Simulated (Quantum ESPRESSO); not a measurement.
BaC2 in Quantum ESPRESSO: the effect of functional

Crystal: BaC2.

```
Ba C
1.0
    -2.20352    2.20352    3.63449
     2.20352   -2.20352    3.63449
     2.20352    2.20352   -3.63449
Ba C
1 2
Direct
  0.00000 0.00000 0.00000
  0.41299 0.41299 0.00000
  0.58701 0.58701 0.00000
```

The cell comes from a database or a generator and needn't be the stable form of this composition.

Alike in all runs:

```yaml
Program: Quantum ESPRESSO 7.5
Task: dielectric tensor
Cutoff: 612 eV
Density_cutoff: 4898 eV
k_mesh: 6 × 6 × 6, shifted
Occupations: fermi-dirac, width 0.05 eV
Spin: no spin polarisation
```

| functional | potentials or basis | pressure (GPa) | largest force (eV/Å) | dielectric constant (mean) |
| --- | --- | --- | --- | --- |
| LDA | GBRV 1.5 LDA | -3.9 | 0.47 | 3.52 |
| PBEsol | GBRV 1.5 PBEsol | -1.9 | 0.17 | 3.51 |
| WC | GBRV 1.5 PBE | -1.8 | 0.26 | 3.52 |
| BLYP | GBRV 1.5 PBE | ? | ? | ? |
| AM05 | GBRV 1.5 PBE | -0.8 | 0.43 | 3.48 |

**Question.** What does the run with functional BLYP give?

**Answer.** Pressure 1.2 GPa; largest force 0.34 eV/Å; dielectric constant 3.41 mean.

Caveats: the potentials were made for another functional, which shifts forces and pressure (some runs); the cell is more than 3 GPa from zero pressure, which shifts response properties (some runs).

Runs at the PBE level aren't shown here.

Timing: 5 timed runs behind this (inputs of 3 atoms) needed 4.7 to 5.7 min of wall time each (median 5.3 min), on one thread of AMD EPYC 7R43 (Zen 3). The hosts were shared with other jobs, which can slow a run.
